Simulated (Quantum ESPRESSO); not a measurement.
# FeBiO3 (R3c) in Quantum ESPRESSO: reference runs

Reference runs on FeBiO3: the cell as given.

Everything below comes from runs of Quantum ESPRESSO 7.5. Logs are shortened: lines on timing, memory, paths and dates and some standing lists are left out, and cuts for length are marked.

**1. The crystal as given**

It takes space group R3c (No. 161, trigonal). Conventional cell: a = 5.588 Å, b = 5.588 Å, c = 13.867 Å, α = 90.00°, β = 90.00°, γ = 120.00°. Around Bi (site symmetry 3) lie 6 O at 2.31 to 2.52 Å. Around Fe (site symmetry 3) lie 6 O at 1.94 to 2.12 Å. O (site symmetry 1) is surrounded by 2 Fe at 1.94 to 2.12 Å.

**2. Single point, PBE, collinear spin, ferromagnetic start**

The input, pw.in:

```
&CONTROL
  calculation = 'scf'
  prefix = 'pwscf'
  outdir = './tmp'
  pseudo_dir = './pseudo'
  tprnfor = .true.
  tstress = .true.
  disk_io = 'nowf'
/
&SYSTEM
  ibrav = 0
  nat = 10
  ntyp = 3
  ecutwfc = 64
  ecutrho = 782
  nbnd = 66
  occupations = 'smearing'
  smearing = 'fd'
  degauss = 0.00367493
  nspin = 2
  starting_magnetization(1) = 0
  starting_magnetization(2) = 0.1875
  starting_magnetization(3) = 0
/
&ELECTRONS
  conv_thr = 2d-09
  electron_maxstep = 120
  mixing_beta = 0.3
/
ATOMIC_SPECIES
Bi   208.9804 Bi_pbe_v1.uspp.F.UPF
Fe    55.8450 Fe.pbe-spn-kjpaw_psl.0.2.1.UPF
O     15.9990 O.pbe-n-kjpaw_psl.0.1.UPF
CELL_PARAMETERS angstrom
   2.7938000000    1.6130011821    4.6223333333
  -2.7938000000    1.6130011821    4.6223333333
   0.0000000000   -3.2260023641    4.6223333333
ATOMIC_POSITIONS crystal
Bi     0.5000000000    0.5000000000    0.5000000000
Bi     0.0000000000    0.0000000000    0.0000000000
Fe     0.2788000000    0.2788000000    0.2788000000
Fe     0.7788000000    0.7788000000    0.7788000000
O      0.5577000000    0.1027000000    0.9767000000
O      0.1027000000    0.9767000000    0.5577000000
O      0.9767000000    0.5577000000    0.1027000000
O      0.0577000000    0.4767000000    0.6027000000
O      0.6027000000    0.0577000000    0.4767000000
O      0.4767000000    0.6027000000    0.0577000000
K_POINTS automatic
6 6 6 0 0 0
```

Potentials or basis: SSSP 1.3 efficiency PBE.

Command:

```bash
> OMP_NUM_THREADS=1 mpirun -n 2 pw.x -nk 2 -in pw.in > pw.out
```

pw.out:

```text
This program is part of the open-source Quantum ESPRESSO suite
     for quantum simulation of materials; please cite
         "P. Giannozzi et al., J. Phys.:Condens. Matter 21 395502 (2009);
         "P. Giannozzi et al., J. Phys.:Condens. Matter 29 465901 (2017);
         "P. Giannozzi et al., J. Chem. Phys. 152 154105 (2020);
     in publications or presentations arising from this work. More details at

     file Fe.pbe-spn-kjpaw_psl.0.2.1.UPF: wavefunction(s)  3D renormalized
     file O.pbe-n-kjpaw_psl.0.1.UPF: wavefunction(s)  2P renormalized
     Message from routine setup:
     using ibrav=0 with symmetry is DISCOURAGED, use correct ibrav instead

     K-points division:     npool     =       2
     Subspace diagonalization in iterative solution of the eigenvalue problem:
     a serial algorithm will be used

     G-vector sticks info
     --------------------
     sticks:   dense  smooth     PW     G-vecs:    dense   smooth      PW
     Sum        6081    1989    583               311543    58257    9089

     Using Slab Decomposition

     bravais-lattice index     =            0
     lattice parameter (alat)  =      10.6519  a.u.
     unit-cell volume          =     843.4107 (a.u.)^3
     number of atoms/cell      =           10
     number of atomic types    =            3
     number of electrons       =        98.00
     number of Kohn-Sham states=           66
     kinetic-energy cutoff     =      64.0000  Ry
     charge density cutoff     =     782.0000  Ry
     scf convergence threshold =      2.0E-09
     mixing beta               =       0.3000
     number of iterations used =            8  plain     mixing
     Exchange-correlation= SLA  PW   PBX  PBC
                           (   1   4   3   4   0   0   0)

     celldm(1)=  10.651932  celldm(2)=   0.000000  celldm(3)=   0.000000
     celldm(4)=   0.000000  celldm(5)=   0.000000  celldm(6)=   0.000000

     crystal axes: (cart. coord. in units of alat)
               a(1) = (   0.495639   0.286158   0.820034 )
               a(2) = (  -0.495639   0.286158   0.820034 )
               a(3) = (   0.000000  -0.572315   0.820034 )

     reciprocal axes: (cart. coord. in units 2 pi/alat)
               b(1) = (  1.008798  0.582430  0.406487 )
               b(2) = ( -1.008798  0.582430  0.406487 )
               b(3) = (  0.000000 -1.164860  0.406487 )

     PseudoPot. # 1 for Bi read from file:
     Bi_pbe_v1.uspp.F.UPF
     Pseudo is Ultrasoft + core correction, Zval = 15.0
     Generated by new atomic code, or converted to UPF format
     Using radial grid of  899 points,  6 beta functions with:
                l(1) =   0
                l(2) =   0
                l(3) =   1
                l(4) =   1
                l(5) =   2
                l(6) =   2
     Q(r) pseudized with  6 coefficients,  rinner =    1.000   1.000   1.000
                                                       1.000   1.000

     PseudoPot. # 2 for Fe read from file:
     Fe.pbe-spn-kjpaw_psl.0.2.1.UPF
     Pseudo is Projector augmented-wave + core cor, Zval = 16.0
     Generated using "atomic" code by A. Dal Corso  v.5.0.99 svn rev. 10869
     Shape of augmentation charge: PSQ
     Using radial grid of 1191 points,  6 beta functions with:
                l(1) =   0
                l(2) =   0
                l(3) =   1
                l(4) =   1
                l(5) =   2
                l(6) =   2
     Q(r) pseudized with 0 coefficients

     PseudoPot. # 3 for O  read from file:
     O.pbe-n-kjpaw_psl.0.1.UPF
     Pseudo is Projector augmented-wave + core cor, Zval =  6.0
     Generated using "atomic" code by A. Dal Corso  v.5.0.99 svn rev. 10869
     Shape of augmentation charge: BESSEL
     Using radial grid of 1095 points,  4 beta functions with:
                l(1) =   0
                l(2) =   0
[... 82 lines left out ...]
     Checking if some PAW data can be deallocated...

     Self-consistent Calculation

     iteration #  1     ecut=    64.00 Ry     beta= 0.30
     Davidson diagonalization with overlap
     ethr =  1.00E-02,  avg # of iterations =  6.6

     negative rho (up, down):  4.123E-02 4.135E-02
[... 211 lines left out ...]
     iteration # 19     ecut=    64.00 Ry     beta= 0.30
     Davidson diagonalization with overlap
     ethr =  2.22E-11,  avg # of iterations =  2.0

     negative rho (up, down):  4.056E-02 4.061E-02

     Magnetic moment per site  (integrated on atomic sphere of radius R)
     atom   1 (R=0.169)  charge= 10.5910  magn=  0.0133
     atom   2 (R=0.169)  charge= 10.5910  magn=  0.0133
     atom   3 (R=0.142)  charge= 12.9710  magn=  3.1093
     atom   4 (R=0.142)  charge= 12.9710  magn=  3.1093
     atom   5 (R=0.142)  charge=  5.3022  magn=  0.1342
     atom   6 (R=0.142)  charge=  5.3022  magn=  0.1342
     atom   7 (R=0.142)  charge=  5.3022  magn=  0.1342
     atom   8 (R=0.142)  charge=  5.3022  magn=  0.1342
     atom   9 (R=0.142)  charge=  5.3022  magn=  0.1342
     atom  10 (R=0.142)  charge=  5.3022  magn=  0.1342

     End of self-consistent calculation

 ------ SPIN UP ------------

          k = 0.0000 0.0000 0.0000 (  7337 PWs)   bands (ev):

   -78.1001 -78.0998 -44.1144 -44.1144 -44.1140 -44.1140 -44.0843 -44.0837
   -11.4741 -11.4741 -11.3988 -11.3988 -11.3871 -11.3521 -11.3521 -11.3249
   -11.3089 -11.3089  -7.9479  -6.3036  -6.1764  -6.1764  -5.9436  -5.9436
     0.9776   2.3494   4.7694   4.8921   4.8921   5.8007   5.8007   6.0381
     6.0886   6.2406   6.2406   8.0770   8.1144   8.1144   8.1901   8.1901
     9.1715   9.3911   9.3911   9.5222   9.5222   9.5842   9.8188   9.8188
    10.0166  10.2860  10.2860  10.3000  12.9373  12.9373  15.9944  15.9944
    16.5091  16.8507  16.8507  16.9695  18.4543  20.1943  20.5577  20.5577
    21.6775  21.6775
[... 267 lines left out ...]
   -78.0999 -78.0999 -44.1144 -44.1141 -44.1137 -44.1135 -44.0840 -44.0839
   -11.4558 -11.4309 -11.3895 -11.3836 -11.3731 -11.3637 -11.3510 -11.3490
   -11.3349 -11.3232  -7.1310  -6.8605  -6.4512  -6.3564  -6.0642  -5.9592
     1.0367   1.3522   5.1708   5.3823   5.8484   6.1167   6.4488   6.5713
     6.6472   6.8935   7.2701   7.3827   7.4957   7.8204   8.0668   8.1357
     8.3506   8.6757   9.1051   9.3443   9.4476   9.7243   9.8642   9.9334
    10.2405  10.3637  10.7738  10.9425  11.8525  12.6073  14.0989  14.8054
    15.5143  15.8317  16.1368  16.2814  21.2819  21.5605  22.0760  22.5526
    22.9703  23.1913

          k = 0.6725-0.0000-0.2032 (  7278 PWs)   bands (ev):

   -78.0999 -78.0999 -44.1142 -44.1142 -44.1137 -44.1137 -44.0839 -44.0839
   -11.4395 -11.4395 -11.3908 -11.3908 -11.3668 -11.3668 -11.3492 -11.3492
   -11.3325 -11.3325  -7.0559  -7.0559  -6.3325  -6.3325  -6.0112  -6.0112
     1.2113   1.2113   5.3203   5.3203   5.9118   5.9118   6.3178   6.3178
     6.7769   6.7769   7.2513   7.2513   7.7648   7.7648   8.0991   8.0991
     8.6728   8.6728   9.0993   9.0993   9.5461   9.5461   9.7988   9.7988
    10.4213  10.4213  11.0238  11.0238  12.2017  12.2017  14.4515  14.4515
    15.7160  15.7160  16.3677  16.3677  21.2506  21.2506  22.1339  22.1339
    22.8280  22.8280
[... 75 lines left out ...]
   -78.0999 -78.0999 -44.1140 -44.1140 -44.1140 -44.1140 -44.0839 -44.0839
   -11.4143 -11.4143 -11.4143 -11.4143 -11.3552 -11.3552 -11.3478 -11.3478
   -11.3478 -11.3478  -7.1936  -7.1936  -6.0898  -6.0898  -6.0898  -6.0898
     1.2727   1.2727   5.8004   5.8004   5.8004   5.8004   5.8890   5.8890
     6.6866   6.6866   6.6866   6.6866   7.8365   7.8365   8.6716   8.6716
     8.6716   8.6716   8.9684   8.9684   9.4885   9.4885   9.4885   9.4885
    10.6299  10.6299  11.7335  11.7335  11.7335  11.7335  14.3582  14.3582
    16.1502  16.1502  16.1502  16.1502  21.0861  21.0861  22.8322  22.8322
    22.8322  22.8322

 ------ SPIN DOWN ----------

          k = 0.0000 0.0000 0.0000 (  7337 PWs)   bands (ev):

   -74.1515 -74.1513 -40.2610 -40.2610 -40.2599 -40.2599 -40.2430 -40.2417
   -11.4584 -11.4584 -11.3870 -11.3870 -11.3754 -11.3431 -11.3431 -11.3158
   -11.2990 -11.2990  -7.7246  -6.0624  -5.9243  -5.9243  -5.6859  -5.6859
     1.0540   2.4442   5.1258   5.3291   5.3291   6.3043   6.4443   6.4443
     6.5691   7.2433   7.2433   8.8701   8.8701   9.2701   9.3400   9.3400
     9.8922   9.9895   9.9895  10.2337  11.9886  11.9886  12.2550  12.6341
    12.6341  12.7272  13.1543  13.1543  15.2495  15.2495  16.1135  16.1135
    16.6809  17.0415  17.0415  17.1018  19.3393  20.4847  20.7982  20.7982
    21.8868  21.8868
[... 267 lines left out ...]
   -74.1513 -74.1513 -40.2609 -40.2606 -40.2598 -40.2595 -40.2424 -40.2421
   -11.4406 -11.4168 -11.3779 -11.3724 -11.3627 -11.3536 -11.3406 -11.3390
   -11.3255 -11.3131  -6.8933  -6.6208  -6.2139  -6.1158  -5.8083  -5.6961
     1.1377   1.4520   5.7726   6.1066   6.6243   6.7703   7.0878   7.1836
     7.3399   7.5038   7.8201   8.0534   8.3106   8.5859   8.7100   8.8873
     9.1812   9.4370   9.8149  10.2892  12.1243  12.4039  12.5802  12.6288
    12.7239  12.8387  13.3646  13.4271  13.8976  14.6873  14.8193  15.1387
    15.7078  15.9809  16.2863  16.4276  22.0786  22.1771  22.3800  22.7349
    23.2112  23.6087

          k = 0.6725-0.0000-0.2032 (  7278 PWs)   bands (ev):

   -74.1513 -74.1513 -40.2606 -40.2606 -40.2598 -40.2598 -40.2422 -40.2422
   -11.4251 -11.4251 -11.3789 -11.3789 -11.3568 -11.3568 -11.3391 -11.3391
   -11.3228 -11.3228  -6.8196  -6.8196  -6.0903  -6.0903  -5.7524  -5.7524
     1.3141   1.3141   5.9218   5.9218   6.4960   6.4960   7.0775   7.0775
     7.4330   7.4330   7.9462   7.9462   8.4783   8.4783   8.9517   8.9517
     9.4019   9.4019   9.9550   9.9550  12.2338  12.2338  12.5327  12.5327
    12.8021  12.8021  13.5378  13.5378  14.3556  14.3556  14.8984  14.8984
    15.8866  15.8866  16.5132  16.5132  22.0274  22.0274  22.3280  22.3280
    23.1396  23.1396
[... 75 lines left out ...]
   -74.1513 -74.1513 -40.2603 -40.2603 -40.2603 -40.2603 -40.2423 -40.2423
   -11.4012 -11.4012 -11.4012 -11.4012 -11.3449 -11.3449 -11.3380 -11.3380
   -11.3380 -11.3380  -6.9624  -6.9624  -5.8355  -5.8355  -5.8355  -5.8355
     1.3635   1.3635   6.2781   6.2781   6.4037   6.4037   6.4037   6.4037
     7.6891   7.6891   7.6891   7.6891   8.4647   8.4647   9.1621   9.1621
     9.1621   9.1621  10.2108  10.2108  12.4560  12.4560  12.4580  12.4580
    12.4580  12.4580  14.1911  14.1911  14.1911  14.1911  14.6004  14.6004
    16.3167  16.3167  16.3167  16.3167  21.9159  21.9159  23.0669  23.0669
    23.0669  23.0669

     the Fermi energy is    12.2156 ev

!    total energy              =   -1279.05736384 Ry
     estimated scf accuracy    <          1.7E-09 Ry
     smearing contrib. (-TS)   =      -0.00452590 Ry
     internal energy E=F+TS    =   -1279.05283793 Ry

     The total energy is F=E-TS. E is the sum of the following terms:
     one-electron contribution =    -434.66394696 Ry
     hartree contribution      =     281.84094886 Ry
     xc contribution           =    -243.54157479 Ry
     ewald contribution        =    -673.25035721 Ry
     one-center paw contrib.   =    -209.43790783 Ry

     total magnetization       =     7.86 Bohr mag/cell
     absolute magnetization    =     7.88 Bohr mag/cell

     convergence has been achieved in  19 iterations

     negative rho (up, down):  4.056E-02 4.061E-02

     Forces acting on atoms (cartesian axes, Ry/au):

     atom    1 type  1   force =     0.00000000   -0.00000000    0.00254426
     atom    2 type  1   force =     0.00000000   -0.00000000    0.00254426
     atom    3 type  2   force =    -0.00000000   -0.00000000    0.02283473
     atom    4 type  2   force =    -0.00000000   -0.00000000    0.02283473
     atom    5 type  3   force =     0.00513157    0.00644802   -0.00845966
     atom    6 type  3   force =     0.00301836   -0.00766807   -0.00845966
     atom    7 type  3   force =    -0.00814993    0.00122006   -0.00845966
     atom    8 type  3   force =     0.00814993    0.00122006   -0.00845966
     atom    9 type  3   force =    -0.00513157    0.00644802   -0.00845966
     atom   10 type  3   force =    -0.00301836   -0.00766807   -0.00845966

     Total force =     0.043505     Total SCF correction =     0.000137

     Computing stress (Cartesian axis) and pressure

     negative rho (up, down):  4.056E-02 4.061E-02
          total   stress  (Ry/bohr**3)                   (kbar)     P=        3.89
   0.00000912  -0.00000000  -0.00000000            1.34       -0.00       -0.00
  -0.00000000   0.00000912  -0.00000000           -0.00        1.34       -0.00
   0.00000000  -0.00000000   0.00006112            0.00       -0.00        8.99

=------------------------------------------------------------------------------=
   JOB DONE.
=------------------------------------------------------------------------------=
```

Wall time 15 min (2 MPI ranks of Arm Neoverse V1, shared host); peak memory 1.9 GiB.

Results:

| Item | Value |
| --- | --- |
| Free energy | -17402.4620 eV |
| Pressure | 0.4 GPa |
| Largest force | 0.587 eV/Å |
| Band gap on the k mesh | none (metal or under the smearing width) |
| Net moment | 7.86 μB per cell |
| Absolute moment | 7.88 μB per cell |
| Site moments | Bi +0.01; Fe +3.11; O +0.13 μB |
| Valence electrons inside the program's atomic spheres | Bi 10.59; Fe 12.97; O 5.30 |

Forces in eV/Å, atoms in the order of the input:
```
Bi   0.000  0.000  0.065
Bi   0.000  0.000  0.065
Fe   0.000  0.000  0.587
Fe   0.000  0.000  0.587
O    0.132  0.166 -0.218
O    0.078 -0.197 -0.218
O   -0.210  0.031 -0.218
O    0.210  0.031 -0.218
O   -0.132  0.166 -0.218
O   -0.078 -0.197 -0.218
```

Caveat: negative density in the last step hints at a falsely converged state; spin-orbit coupling is left out, which moves the levels of the heavy elements; semilocal functionals often make such compounds metallic where correlation or magnetic order opens a gap, which also shifts bond lengths; only a ferromagnetic start was run, and an antiferromagnetic order may lie lower in energy. With open d or f shells a metallic result of PBE can be an artefact of self-interaction; +U or a hybrid may open a gap.
